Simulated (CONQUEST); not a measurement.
Crystal: ZnSe (Stilleite).

```
CELL_PARAMETERS angstrom
4.00760 0.00000 0.00000
0.00000 4.00760 0.00000
0.00000 0.00000 5.66760
ATOMIC_POSITIONS crystal
Se 0.00000 0.50000 0.25000
Se 0.50000 0.00000 0.75000
Zn 0.00000 0.00000 0.00000
Zn 0.50000 0.50000 0.50000
```

| Quantity | Value |
| --- | --- |
| Program | CONQUEST 1.3 |
| Task | single point |
| Functional | PBE |
| Potentials or basis | PseudoDojo NC PBE, DZP, grid cutoff 120 Ha |
| k mesh | 7 × 7 × 5 |
| Occupations | fermi-dirac, width 0.05 eV |
| Spin | no spin polarisation |

On this cell: pressure 4.3 GPa; largest force zero by symmetry; band gap on the k mesh 1.49 eV.

The same run follows on a disturbed copy (atoms moved at random, drawn with an rms of 0.05 Å):

```xyz
4
Lattice="4.0076 0.0000 0.0000 0.0000 4.0076 0.0000 0.0000 0.0000 5.6676" Properties=species:S:1:pos:R:3 pbc="T T T"
Se    2.0023    4.0012    4.2554
Se    4.0061    1.9974    1.4216
Zn    1.9996    2.0027    2.7832
Zn    4.0034    4.0065    5.6170
```

Q: What changes?

A: The energy moves by +5.1 meV/atom; pressure 4.4 GPa; largest force 0.353 eV/Å; band gap on the k mesh 1.43 eV.

Forces on the atoms (eV/Å):
```
Se  -0.018  0.037 -0.341
Se  -0.018  0.037 -0.341
Zn   0.044 -0.021  0.350
Zn   0.044 -0.021  0.350
```

The forces don't sum to zero, so they hold noise of the program's grid.

Caveats: the box holds several primitive cells, so bands are folded and the points are those of the box's own zone; the basis of atomic orbitals isn't converged, which shifts pressures, moduli and gaps; the run breaks the cell's symmetry a little (some runs).

Of two timed runs behind this (PBE single point), the shorter took 30 s of wall time and the longer 42 s, on one thread of Intel Xeon 6975P-C (Granite Rapids) or Intel Xeon Platinum 8488C (Sapphire Rapids). Launch command: `Conquest`. The hosts were shared with other jobs.
